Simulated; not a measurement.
# TiAs (P6_3/mmc): further runs

One crystal, TiAs, is run at these levels: LDA, PBE, PBEsol; tasks: elastic constants, phonons.

All numbers are computed with an electronic-structure code; they aren't measurements. Logs are shortened: lines on timing, memory, paths and dates and some standing lists are left out, and cuts for length are marked.

### 1 Starting point

It takes space group P6_3/mmc (No. 194, hexagonal). The conventional cell has a = 3.680 Å, b = 3.680 Å, c = 6.024 Å, α = 90.00°, β = 90.00°, γ = 120.00°. Around As (site symmetry -6m2) lie 6 Ti at 2.60 Å. Ti (site symmetry -3m) has 6 As at 2.60 Å as nearest neighbours.

The cell is a database's computed one.

### 2 Elastic constants, LDA

The input, input.yaml:

```yaml
crystal:
  lattice:
    - [3.6801875022, 0.0, 0.0]
    - [-1.8400937511, 3.1871358676, 0.0]
    - [0.0, 0.0, 6.02366704]
  atoms:
    - { symbol: As, position: [0.3333333333, 0.6666666667, 0.25] }
    - { symbol: As, position: [0.6666666667, 0.3333333333, 0.75] }
    - { symbol: Ti, position: [0.0, 0.0, 0.0] }
    - { symbol: Ti, position: [0.0, 0.0, 0.5] }
hamiltonian:
  xc: lda
  pseudopotentials: { kind: paw }
kpoints:
  mp_grid: { grid: [6, 6, 4] }
scf:
  occupations: { method: fermi_dirac, width: 0.05 }
output:
  forces: true
  stress: true
elastic:
  mode: relaxed_ion
  stencil: two_point
```

Potentials or basis: built-in PAW.

Launch:

```console
$ dft run input.yaml --threads 2 --pin off --max-ram 5632MiB --backend cpu --events-out ev --progress --plain --runs-dir out
```

Output:

```text
Warning: RAYON_NUM_THREADS=2 ignored (pool sized by the plan → 2); use --threads N
Engine: dft, aarch64-unknown-linux-gnu
Pseudopotentials: kind: paw
Pseudopotential: As, paw, valence charge 15, recommended cutoff 420 eV (normal), As.paw
Pseudopotential: Ti, paw, valence charge 12, recommended cutoff 420 eV (normal), Ti.paw
Functional definition: SPW92
  exchange = slater_x
  correlation = pw_c
Crystal: 4 atoms, lattice volume = 70.653 Å³
Basis set: ecut = 420 eV, 1389 PW (Γ)
Bands: 33, of which v1, the nominal top of the filled ones, is band 27 counted from 1 (26 counted from 0)
Symmetry: 24 space group operations
Space group: P63/mmc (ITA 194), of the structure as read, at distance tolerance 4.1e-5 Å
k-points: 21 of 144
Non-local potential: As, projectors of the file, l = 0: 2, l = 1: 2, l = 2: 3, l = 3: 1
Non-local potential: Ti, projectors of the file, l = 0: 3, l = 1: 2, l = 2: 3, l = 3: 1
PAW form: soft (Blöchl's): semilocal exchange-correlation on the pseudo side does not see the compensation charge
PAW frozen core: As, regenerated for the run's functional, and the local potential with it (the file was generated under x = pbe(κ = 0.804, μ = 0.2195149727645171), c = pbe(β = 0.06672455060314922))
PAW frozen core: Ti, regenerated for the run's functional, and the local potential with it (the file was generated under x = pbe(κ = 0.804, μ = 0.2195149727645171), c = pbe(β = 0.06672455060314922))
PAW one-centre angular grid: As, 590 points (default); XC on 64 Gauss nodes
PAW one-centre angular grid: Ti, 590 points (default); XC on 64 Gauss nodes
Initial density: superposition of atomic densities (neutral atoms: chi_scale 0, normalization atom), corrected by the library's trained network
Initial wavefunctions: pseudopotential atomic-orbital guess
Functional: x = slater, c = lda
SCF iter   1: F=—  HF=-14451.876513 eV  |F-HF|=—  |Δ(HF+E_count)|=         —  Δρ=5.29e-3  dr2=1.07e-2  ethr=1.77e-3  ⟨swp⟩=5.6  Hψ=2480  notcnv=0
preconditioner: auto → Kerker (q_TF=auto, 2.609 Å⁻¹)  [metal: Δε(μ)=0.115 eV  Ē_g=5.910 eV  σ=0.050 eV  W_gap=0.47  n_scr=22 (ndim 8)  ℏωp=18.7 eV  f_vac=0.000  D(μ)=3.41/eV (n_scr^D=34)]
SCF iter   2: F=—  HF=-14451.873362 eV  |F-HF|=—  |Δ(HF+E_count)|=   3.15e-3  Δρ=2.94e-3  dr2=3.82e-3  ethr=1.99e-5  ⟨swp⟩=1.4  Hψ=911  notcnv=0
SCF iter   3: F=—  HF=-14451.872374 eV  |F-HF|=—  |Δ(HF+E_count)|=   9.89e-4  Δρ=5.96e-4  dr2=2.97e-4  ethr=7.07e-6  ⟨swp⟩=2.0  Hψ=838  notcnv=0
SCF iter   4: F=—  HF=-14451.872275 eV  |F-HF|=—  |Δ(HF+E_count)|=   9.84e-5  Δρ=1.41e-4  dr2=2.12e-5  ethr=5.50e-7  ⟨swp⟩=2.0  Hψ=1213  notcnv=0
[... 265 lines left out ...]
  atom   4  Ti    -0.00000000     0.00000000     0.00000000
  max |Σ_I F_I| component: 4.63e-18 eV/Å
--- Stress (GPa, compression-positive) ---
       -7.184426       0.000000       0.000000
       -0.000000      -7.184426       0.000000
        0.000000       0.000000      -6.169315
  P = ⅓ Tr σ = -6.8461 GPa (-68.461 kbar)
--- Band table (eV; the first three rows and the last of 21) ---
  k-point 0: bands = ["-43.7665", "-43.7371", "-22.4649", "-22.4649", "-22.4587", "-22.4587", "-22.4467", "-22.4467", "-22.4460", "-22.4452", "-22.4372", "-22.4372", "-20.3789", "-20.3789", "-20.3576", "-20.3478", "-20.3478", "-20.0724", "0.1931", "2.2681", "7.0621", "10.1260", "10.1260", "11.6436", "12.7554", "12.7554", "12.9147", "12.9147", "13.7826", "13.8252", "13.8252", "14.4675", "14.4675"]
  k-point 1: bands = ["-43.7622", "-43.7414", "-22.4646", "-22.4646", "-22.4607", "-22.4607", "-22.4458", "-22.4453", "-22.4443", "-22.4443", "-22.4380", "-22.4380", "-20.3744", "-20.3744", "-20.3524", "-20.3524", "-20.3166", "-20.1150", "0.4112", "1.8180", "7.8392", "10.3492", "10.3492", "11.1823", "12.0098", "12.0098", "12.9180", "12.9180", "13.4593", "13.8395", "13.8395", "15.1861", "15.2954"]
  k-point 2: bands = ["-43.7518", "-43.7518", "-22.4633", "-22.4633", "-22.4633", "-22.4633", "-22.4455", "-22.4455", "-22.4405", "-22.4405", "-22.4405", "-22.4405", "-20.3634", "-20.3634", "-20.3634", "-20.3634", "-20.2166", "-20.2166", "1.0170", "1.0170", "9.5440", "9.5440", "11.0005", "11.0005", "11.0005", "11.0005", "13.3499", "13.3499", "13.3499", "13.3499", "14.0066", "14.0066", "16.7431"]
  k-point 20: bands = ["-43.7467", "-43.7467", "-22.4682", "-22.4682", "-22.4626", "-22.4626", "-22.4419", "-22.4419", "-22.4379", "-22.4379", "-22.4354", "-22.4354", "-20.4157", "-20.4157", "-20.4068", "-20.4068", "-20.1925", "-20.1925", "2.3463", "2.3463", "8.3488", "8.3488", "9.2055", "9.2055", "10.3300", "10.3300", "13.2059", "13.2059", "13.9248", "13.9248", "14.7701", "14.7701", "14.8107"]
--- Elastic constants: 3 strain directions × 2 members + reference (group order 24) ---
  dense FFT box of the reference and of every strained cell: 25×25×45
  strains applied: 11, 33, 23; error gains: componentwise 1.00 (the most a stress slope's error grows in a printed constant), spectral 1.41 (1 for all six strains in a standard setting)
  C = ∂σ_k/∂η_j (tension-positive GPa; Voigt order 11 22 33 23 13 12):
       163.616     53.727     82.381      0.000      0.000      0.000
        53.727    163.616     82.381      0.000      0.000      0.000
        83.373     83.373    202.977      0.000      0.000      0.000
         0.000      0.000      0.000    108.251      0.000      0.000
         0.000      0.000      0.000      0.000    108.251      0.000
         0.000     -0.000      0.000      0.000      0.000     54.945
  reference stress σ⁰ (GPa):      7.184      7.184      6.169     -0.000     -0.000      0.000
  C* (energy form; C + prestress term) asymmetry max|C*_kj − C*_jk| = 2.270e-2 GPa — a small one proves nothing (zero by symmetry where the batch's group is 432, −43m or m−3m); a large one is finite-difference/SCF noise where every solve meets its electron count
  moduli (Voigt/Reuss/Hill, GPa): K = 107.69/104.11/105.90   G = 75.00/65.66/70.33   E = 172.76   ν = 0.228
  mechanically stable: yes (min eigenvalue of sym C = 54.94 GPa)
  the stresses are not corrected for the forces that the relaxations left standing (`elastic.f_tol`)
  strain η (Voigt 11):  stress-route row diagonal C_11 = 163.62 GPa, energy-path curvature d²(F+E_count+ΔE)/dδ²/Ω₀ = 163.65 GPa
         δ    σ_11 (GPa)             F (eV)   n_scf  n_hpsi   n_pw
    -2.000e-3       6.8558      -14451.8784592       6   14444   1402   relax 3 steps, max|allowed force component| 5.46e-7 eV/Å
     2.000e-3       7.5103      -14451.8657749       6   14454   1404   relax 3 steps, max|allowed force component| 1.31e-7 eV/Å
  strain η (Voigt 33):  stress-route row diagonal C_33 = 202.98 GPa, energy-path curvature d²(F+E_count+ΔE)/dδ²/Ω₀ = 202.88 GPa
         δ    σ_33 (GPa)             F (eV)   n_scf  n_hpsi   n_pw
    -2.000e-3       5.7606      -14451.8775141      10   13696   1398   relax 0 steps, max|allowed force component| 1.16e-17 eV/Å
     2.000e-3       6.5725      -14451.8666266       7    9998   1404   relax 0 steps, max|allowed force component| 9.83e-18 eV/Å
  strain η (Voigt 23):  stress-route row diagonal C_44 = 108.25 GPa, energy-path curvature d²(F+E_count+ΔE)/dδ²/Ω₀ = 104.96 GPa
         δ    σ_23 (GPa)             F (eV)   n_scf  n_hpsi   n_pw
    -2.000e-3      -0.2165      -14451.8721654       6   17460   1402   relax 2 steps, max|allowed force component| 2.34e-6 eV/Å
     2.000e-3       0.2165      -14451.8721654       6   17462   1402   relax 2 steps, max|allowed force component| 2.34e-6 eV/Å
```

elastic_members.tsv:

```text
# convention: tension-positive GPa; Voigt order 11 22 33 23 13 12; engineering shear strains; stresses and constants hold the Pulay correction, whose part of sigma0, of c and of each member's stress the lines and columns named pulay_correction_..._gpa give (of c_energy it is that of c and, on the columns of strains 1 to 3, that of sigma0; of a layer's constants it is that of c in the plane, times a tenth of its plane spacing in ang); where a line pulay_correction_withheld stands none holds it
[... 13 lines left out ...]
3	2.0000000000e-3	7.1838231268e0	7.1837696175e0	6.1685929240e0	2.1650144884e-1	-0.0000000000e0	-0.0000000000e0	-1.4451872165e4	-1.4451859093e4	6	17462	1402	2	2.3353550553e-6	0.0000000000e0	-4.0922392581e-2	-4.0902679846e-2	-4.3308430920e-2	-1.9741922326e-4	-0.0000000000e0	-0.0000000000e0	2.8343861676e-5	0.0000000000e0
```

It took 38 s on 2 threads of Arm Neoverse V2, shared host; peak memory 0.42 GiB.

Results:

| Quantity | Value |
| --- | --- |
| Free energy | -14451.8723 eV |
| Pressure | -6.8 GPa |
| Band gap on the k mesh | none (metal or under the smearing width) |
| Voigt bulk modulus | 108 GPa |

Levels at points of the mesh, in eV from the Fermi level:
```csv
k point,band 25,band 26,band 27,band 28,band 29,band 30
"(0.00, 0.00, 0.00)",-0.19,-0.19,-0.03,-0.03,0.84,0.88
"(0.00, 0.00, -0.50)",-1.94,-1.94,0.41,0.41,0.41,0.41
"(0.00, -0.50, 0.00)",-2.85,-1.47,-1.34,0.59,1.07,1.08
"(0.00, -0.50, -0.50)",-2.25,-2.25,-0.27,-0.27,1.23,1.23
```

Elastic tensor in Voigt notation (GPa, in the Cartesian axes of the cell as first typed):
```
164  54  82   0   0   0
 54 164  82   0   0   0
 83  83 203   0   0   0
  0   0   0 108   0   0
  0   0   0   0 108   0
  0   0   0   0   0  55
```

Caveat: the cell is more than 3 GPa from zero pressure, which shifts response properties; elastic constants of metals need much finer meshes, so these are rough; the PAW data sets come from PBE, with cores solved anew for the run's functional, which leaves a small shift of forces and pressure.

### 3 Phonons, PBE

input.yaml, as its differences from that of step 2:

```diff
@@ -11,3 +11,3 @@
 hamiltonian:
-  xc: lda
+  xc: pbe
   pseudopotentials: { kind: paw }
@@ -17,7 +17,3 @@
   occupations: { method: fermi_dirac, width: 0.05 }
-output:
-  forces: true
-  stress: true
-elastic:
-  mode: relaxed_ion
-  stencil: two_point
+phonons:
+  method: dfpt
```

Potentials or basis: built-in PAW.

Launch:

```console
$ dft run input.yaml --threads 2 --pin off --max-ram 5632MiB --backend cpu --events-out ev --progress --plain --runs-dir out
```

Output:

```text
Warning: RAYON_NUM_THREADS=2 ignored (pool sized by the plan → 2); use --threads N
[... 4 set-up lines as earlier in the session ...]
Functional definition: PBE
  parameter kappa = 0.804
  parameter beta = 0.06672455060314922
  exchange = pbe_x(kappa = kappa, mu = beta*pi^2/3)
  correlation = pbe_c(beta = beta)
Crystal: 4 atoms, lattice volume = 70.653 Å³
Basis set: ecut = 420 eV, 1389 PW (Γ), exchange–correlation on 50×50×96 points (8 copies of the dense FFT grid, shifted against one another)
Bands: 33, of which v1, the nominal top of the filled ones, is band 27 counted from 1 (26 counted from 0)
[... 1 set-up line as earlier in the session ...]
k-points: 47 of 144 (irreducible under 2 space group operations, time reversal used)
[... 7 set-up lines as earlier in the session ...]
Functional: x = pbe(κ = 0.804, μ = 0.2195149727645171), c = pbe(β = 0.06672455060314922)
SCF iter   1: F=—  HF=-14715.284129 eV  |F-HF|=—  |Δ(HF+E_count)|=         —  Δρ=2.36e-3  dr2=2.60e-3  ethr=1.77e-3  ⟨swp⟩=5.6  Hψ=5575  notcnv=0
preconditioner: auto → Kerker (q_TF=auto, 2.609 Å⁻¹)  [metal: Δε(μ)=0.118 eV  Ē_g=5.927 eV  σ=0.050 eV  W_gap=0.47  n_scr=22 (ndim 8)  ℏωp=18.7 eV  f_vac=0.000  D(μ)=3.37/eV (n_scr^D=34)]
SCF iter   2: F=—  HF=-14715.283565 eV  |F-HF|=—  |Δ(HF+E_count)|=   5.65e-4  Δρ=1.31e-3  dr2=8.87e-4  ethr=4.81e-6  ⟨swp⟩=2.5  Hψ=3125  notcnv=0
SCF iter   3: F=—  HF=-14715.283694 eV  |F-HF|=—  |Δ(HF+E_count)|=   1.29e-4  Δρ=3.31e-4  dr2=9.83e-5  ethr=1.64e-6  ⟨swp⟩=2.0  Hψ=2729  notcnv=0
SCF iter   4: F=—  HF=-14715.283625 eV  |F-HF|=—  |Δ(HF+E_count)|=   6.85e-5  Δρ=1.56e-4  dr2=2.34e-5  ethr=1.82e-7  ⟨swp⟩=2.0  Hψ=2702  notcnv=0
SCF iter   5: F=—  HF=-14715.283624 eV  |F-HF|=—  |Δ(HF+E_count)|=   1.69e-6  Δρ=5.15e-5  dr2=1.61e-6  ethr=4.33e-8  ⟨swp⟩=2.1  Hψ=2024  notcnv=0
SCF iter   6: F=—  HF=-14715.283624 eV  |F-HF|=—  |Δ(HF+E_count)|=   6.01e-7  Δρ=1.18e-5  dr2=7.21e-8  ethr=2.98e-9  ⟨swp⟩=2.0  Hψ=2729  notcnv=0
SCF iter   7: F=—  HF=-14715.283624 eV  |F-HF|=—  |Δ(HF+E_count)|=   3.66e-8  Δρ=2.82e-6  dr2=3.82e-9  ethr=1.33e-10  ⟨swp⟩=2.0  Hψ=2729  notcnv=0
SCF iter   8: F=—  HF=-14715.283624 eV  |F-HF|=—  |Δ(HF+E_count)|=  8.91e-11  Δρ=4.31e-7  dr2=7.99e-11  ethr=7.07e-12  ⟨swp⟩=2.0  Hψ=2729  notcnv=0
SCF iter   9: F=-14715.283624 eV  HF=-14715.283624 eV  |F-HF|=7.28e-12  |Δ(HF+E_count)|=  4.55e-11  Δρ=9.14e-8  dr2=5.03e-12  ethr=1.00e-12  ⟨swp⟩=5.0  Hψ=6532  notcnv=0
SCF 1 converged in 9 iterations: F = -14715.283624 eV  dr2 = 5.03e-12
DFPT response loops at Γ: preconditioner auto → Kerker (q_TF=auto, 2.609 Å⁻¹) (partly filled bands, converged f_vac=0.000); β = 1.00, the filter's whole step (`scf.mixing.beta` (0.50) is not read by the response loops under this deck's `scf.mixing.preconditioner`; to damp them name `kerker` or `kerker_dos`, under which they read `scf.mixing.beta`, and type it under 1.00, their step now; both keys bind the ground state too); Broyden in place of MSR1
SCF converged after 9 iterations
Free energy (F): -14715.283624 eV
Harris-Foulkes:  -14715.283624 eV  (|F-HF|=7.28e-12)
Internal energy: -14715.257915 eV  (E = F + TS)
E sigma→0 (E₀):  -14715.270770 eV
Entropy (-TS):   -0.025709 eV (-6.427 meV/atom)
Fermi energy:    13.299867 eV
--- Per-component energies (eV) ---
  E_band       = -704.279922
  E_kinetic    = 754.751212
  E_local      = -4720.012540  (includes V_loc(G=0)·N_el)
  E_nonlocal   = -1324.535569
  E_hartree    = 2435.345557
  E_xc         = -356.146236
  E_vxc        = -406.331609  (∫ρ·V_xc dr)
  E_paw        = -5766.457875  (= ΣΔE_a)
  E_vpaw       = 121.157165  (= ΣTr[D̂ρ^β])
  E_aug_tail   = 0.000264  (compensation charges beyond the density's cutoff)
  E_ewald      = -5738.202728
  E_smearing   = -0.025709  (= −TS)
  E_closure    = -0.000000  (closes the sum)
  Σ components = -14715.283624   (vs F -14715.283624, Δ=0.00e0)
--- Band table (eV; the first three rows and the last of 47) ---
  k-point 0: bands = ["-44.0117", "-43.9836", "-22.0504", "-22.0504", "-22.0423", "-22.0423", "-22.0325", "-22.0325", "-22.0306", "-22.0294", "-22.0211", "-22.0211", "-20.3210", "-20.3210", "-20.2910", "-20.2910", "-20.2906", "-20.0138", "0.5175", "2.6141", "7.3537", "10.4466", "10.4466", "11.9719", "13.1231", "13.1231", "13.2610", "13.2610", "14.0974", "14.1390", "14.1390", "14.8379", "14.8379"]
  k-point 1: bands = ["-44.0076", "-43.9877", "-22.0500", "-22.0500", "-22.0450", "-22.0450", "-22.0304", "-22.0296", "-22.0293", "-22.0293", "-22.0219", "-22.0219", "-20.3167", "-20.3167", "-20.2954", "-20.2954", "-20.2508", "-20.0551", "0.7368", "2.1565", "8.1394", "10.6702", "10.6702", "11.5017", "12.3374", "12.3374", "13.2866", "13.2866", "13.7915", "14.2092", "14.2092", "15.5191", "15.6255"]
  k-point 2: bands = ["-43.9977", "-43.9977", "-22.0484", "-22.0484", "-22.0484", "-22.0484", "-22.0299", "-22.0299", "-22.0247", "-22.0247", "-22.0247", "-22.0247", "-20.3060", "-20.3060", "-20.3060", "-20.3060", "-20.1537", "-20.1537", "1.3469", "1.3469", "9.8552", "9.8552", "11.3231", "11.3231", "11.3231", "11.3231", "13.7210", "13.7210", "13.7210", "13.7210", "14.3429", "14.3429", "17.0722"]
  k-point 46: bands = ["-44.0030", "-43.9837", "-22.0571", "-22.0515", "-22.0455", "-22.0443", "-22.0285", "-22.0272", "-22.0258", "-22.0208", "-22.0205", "-22.0182", "-20.3830", "-20.3513", "-20.3452", "-20.3120", "-20.2254", "-20.0363", "2.3801", "2.6583", "8.1802", "8.7703", "10.0179", "10.3282", "10.6051", "10.8132", "13.0485", "13.7201", "14.2269", "14.5552", "14.6880", "15.0811", "15.2097"]
--- Phonons (Γ-DFPT): 4 representative perturbations + reference, on 47 of 144 k-points (Σ response iterations 13) ---
  k mesh reduced under 2 symmetry operations, with k and −k counted as one. Each operation leaves every solved perturbation unchanged. A smaller set is not used because it would not reduce the number of displacements times k-points to solve
  ASR residual: 1.064e-3 → 0.000e0 eV/Å²; symmetrization residual: 1.641e-5 eV/Å²
  ASR residual per site (eV/Å²): 1.46e-5 1.46e-5 1.06e-3 1.06e-3
  Γ frequencies (cm⁻¹): 0.00 0.00 0.00 187.06 187.06 217.15 235.27 235.27 243.89 255.01 267.28 267.28
  non-analytic LO–TO correction: not included (Born effective charges unavailable; polar crystals: no LO–TO splitting at Γ)
```

second_order_force_constants.tsv:

```text
[... 55 lines left out ...]
1	0	0	0	0	0	-9.837270322241478e-1	5.514537417020184e-25	-5.183665171998974e-23	-5.514537417020184e-25	-9.837270322241478e-1	-1.930088095957065e-24	5.183665171998974e-23	1.930088095957065e-24	-3.003828042980672e0
1	1	0	0	0	1	8.656556538627704e0	-1.1029074834040368e-24	8.382096873870681e-23	-1.1029074834040367e-24	8.656556538627703e0	-3.3087224502121107e-23	8.382096873870678e-23	-3.3087224502121095e-23	9.988194982379078e0
[... 8 lines left out ...]
3	2	0	0	0	2	-1.035270517338592e0	2.757268708510092e-25	3.860176191914129e-23	-2.757268708510092e-25	-1.035270517338592e0	-5.321528607424478e-23	3.198431701871707e-23	4.439202620701248e-23	-1.7430719699104316e0
3	3	0	0	0	3	8.70810002374215e0	5.514537417020185e-25	5.73511891370099e-23	5.514537417020185e-25	8.708100023742148e0	9.926167350636332e-23	5.735118913700993e-23	9.926167350636334e-23	8.727438909308837e0
```

It took 29 s on 2 threads of Arm Neoverse V2, shared host; peak memory 0.71 GiB.

Results:

| Quantity | Value |
| --- | --- |
| Free energy | -14715.2836 eV |
| Band gap on the k mesh | none (metal or under the smearing width) |
| Highest phonon frequency at Γ | 267 cm⁻¹ |

Phonon frequencies in cm⁻¹ (negative: imaginary):
```tsv
q point	frequencies
(0.000, 0.000, 0.000)	0 0 0 187 187 217 235 235 244 255 267 267
```

(Part 1 of 2 ends here.)
